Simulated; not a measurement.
A run of the program is set up as follows.

File input.yaml:

```yaml
crystal:
  lattice:
    - [4.83555843, -2.75216853, 0.0]
    - [4.83555843, 2.75216853, 0.0]
    - [0.0, 0.0, 4.92453293]
  atoms:
    - { symbol: Al, position: [0.00767102, 0.32863678, 0.93177223] }
    - { symbol: Al, position: [0.67136322, 0.99232898, 0.93177223] }
    - { symbol: Al, position: [0.32863678, 0.00767102, 0.43177223] }
    - { symbol: Al, position: [0.99232898, 0.67136322, 0.43177223] }
    - { symbol: O, position: [0.21910179, 0.78089821, 0.4891512] }
    - { symbol: O, position: [0.10106287, 0.34116399, 0.58752217] }
    - { symbol: O, position: [0.65883601, 0.89893713, 0.58752217] }
    - { symbol: O, position: [0.34116399, 0.10106287, 0.08752217] }
    - { symbol: O, position: [0.89893713, 0.65883601, 0.08752217] }
    - { symbol: O, position: [0.78089821, 0.21910179, 0.9891512] }
hamiltonian:
  xc: pbe
  pseudopotentials: { kind: paw }
kpoints:
  mp_grid: { grid: [6, 6, 6] }
scf:
  occupations: { method: fermi_dirac, width: 0.05 }
basis:
  ecutwfc: "600 eV"
output:
  forces: true
  stress: true
  eigenvalues: true
```

Potentials or basis: built-in PAW.

Command:

```bash
$ dft run input.yaml --threads 4 --pin off --max-ram 11264MiB --backend cpu --events-out ev --progress --plain --runs-dir out
```

Problem. Estimate the pressure.

Solution. 4.6 GPa.

Problem. Predict the band gap on the k mesh.

Solution. 4.35 eV, direct.

Problem. What does it give for the largest force?

Solution. 0.173 eV/Å.

Stress tensor (GPa, compression positive):
```
4.63 0.00 0.00
0.00 4.55 0.00
0.00 0.00 4.71
```

A k mesh can miss the band edges.

The PBE single point behind this (10 atoms in its input) took 7.7 s on 4 threads of Arm Neoverse V1, with a peak memory of 0.63 GiB. The host was shared, and the program was a development build.
